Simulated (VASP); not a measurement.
# Energy difference of two geometries: smearing width (eV) in 6 materials

VASP 6.6.1, energy difference of two geometries, ISMEAR = 1. Wanted: energy difference within 0.5 meV/atom.

How a row was found: one setting at a time is tightened, the rest of the input stays as it is, and the loosest value from which all tighter runs agree with the tightest within half of the tolerance is taken.

| Material | Functional | Smearing width (eV) |
|---|---|---|
| W (Fm-3m) | revPBE | 0.1 |
| Zr (Im-3m) | PBEsol | 0.1 |
| Nb₃Sn (Pm-3n) | AM05 | 0.1 |
| Co (P6_3/mmc) | LDA | 0.2 |
| Tl (Im-3m) | AM05 | 0.2 |
| Ni (Fm-3m) | r2SCAN | 0.3 |

Time and hardware: 6 timed runs behind this took 6.8 to 67 min of wall time each (median 8.9 min), on 1 to 8 MPI ranks of various Intel Xeon processors. The hosts were shared, so the times are rough.
